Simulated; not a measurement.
SiO2: Electric field gradients

The cell is a COD entry (perhaps calculated rather than measured), ions relaxed with PBE at fixed cell.

Space group Ima2 (No. 46); a = 10.2170, b = 7.9579, c = 4.9565 Å.

```csv
site,Wyckoff,site symmetry,x,y,z
Si,8c,1,0.8972,0.3580,0.5002
O5,8c,1,0.9194,0.1911,0.3153
O9,4b,m..,0.7500,0.4317,0.4544
O11,4a,..2,0.5000,0.0000,0.9093
```

One atom of each set is listed; the run and its k-mesh use a cell of 12 atoms with edges of 6.93, 6.93, 6.93 Å.

Level of theory: DFT, PBE, plane waves and PAW, scalar-relativistic, 420 eV cutoff, Γ-centred 5×5×5 k-points, Fermi–Dirac smearing 0.02 eV.

Conventions: |V_zz| ≥ |V_yy| ≥ |V_xx|, η = (V_xx − V_yy)/V_zz, C_Q = eQV_zz/h. ν_Q = 3|C_Q|/[2I(2I − 1)].

17O: I = 5/2, Q = -25.58 mb. Nuclear quadrupole moments: year-2017 set (Pyykkö).

**Question.** Which values are expected at the nuclei?

**Answer.** 

```tsv
site	atoms	first shell	C_Q (MHz)	η	ν_Q (MHz)
O5	4	2 Si at 1.63 Å, angle 136°	-5.48	0.32	0.822
O9	2	2 Si at 1.63 Å, angle 135°	-5.33	0.35	0.800
O11	2	2 Si at 1.61 Å, angle 147°	-5.87	0.17	0.881
```

At O5, O9 and O11 V_zz runs parallel to the line that joins its two neighbours (within 1°) in each case.

Si has no stable isotope with a ground-state quadrupole moment in the table, so these sites are left out.

Time and hardware: the run behind this (12 atoms in its input) took 59 s of wall time on one thread of Arm Neoverse V2. Command: `dft run input.yaml --threads 1 --pin off --max-ram 2560MiB --backend cpu --events-out ev --progress --plain --runs-dir out`. The host was shared, so the time is rough. The program was a development build.
